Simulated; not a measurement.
Crystal: AlP.

```
P Al
1.0
     3.86348    0.00000    0.00000
    -1.93174    3.34587    0.00000
     0.00000    0.00000    6.34144
P Al
2 2
Direct
  0.66667 0.33333 0.87493
  0.33333 0.66667 0.37493
  0.66667 0.33333 0.50007
  0.33333 0.66667 0.00007
```

Measurements of this composition are mostly on another form, of space group No. 216.

```yaml
Program: an electronic-structure code
Task: single point
Functional: PBE
Potentials_or_basis: built-in PAW
Cutoff: "420 eV (not typed: the program's choice for these potentials)"
k_mesh: 8 × 8 × 4
Occupations: fermi-dirac, width 0.05 eV
Spin: no spin polarisation
```

On this cell: pressure 1.6 GPa; largest force under 0.003 eV/Å; band gap on the k mesh 1.95 eV, indirect (least direct gap 2.41 eV).

The same run follows on a disturbed copy (atoms moved at random, drawn with an rms of 0.05 Å):

```xyz
4
Lattice="3.8635 0.0000 0.0000 -1.9317 3.3459 0.0000 0.0000 0.0000 6.3414" Properties=species:S:1:pos:R:3 pbc="T T T"
P     1.8715    1.1150    5.5369
P    -0.0226    2.2531    2.4010
Al    1.9194    1.1365    3.1459
Al   -0.0290    2.2006    0.0436
```

Task: What does the disturbed cell give?

Result: The energy moves by +7.2 meV/atom; pressure 1.7 GPa; largest force 0.621 eV/Å; band gap on the k mesh 1.81 eV, indirect (least direct gap 2.29 eV).

Forces in eV/Å, atoms in the order of the input:
```
P    0.322 -0.244  0.201
P    0.098 -0.043 -0.134
Al  -0.131  0.007  0.406
Al  -0.289  0.281 -0.472
```

Stress tensor (GPa, compression positive):
```
 1.91 -0.33 -0.45
-0.33  1.39  0.33
-0.45  0.33  1.68
```

A k mesh can miss the band edges.

Run times: of two timed runs behind this (PBE single point; inputs of 4 atoms), the shorter took 2.8 s of wall time and the longer 8.6 s, on 2 threads of Intel Xeon at 2.7 GHz. Launch command: `dft run input.yaml --threads 2 --pin off --max-ram 5120MiB --backend cpu --events-out ev --progress --plain --runs-dir out`. The hosts were shared with other jobs. The program was a development build.
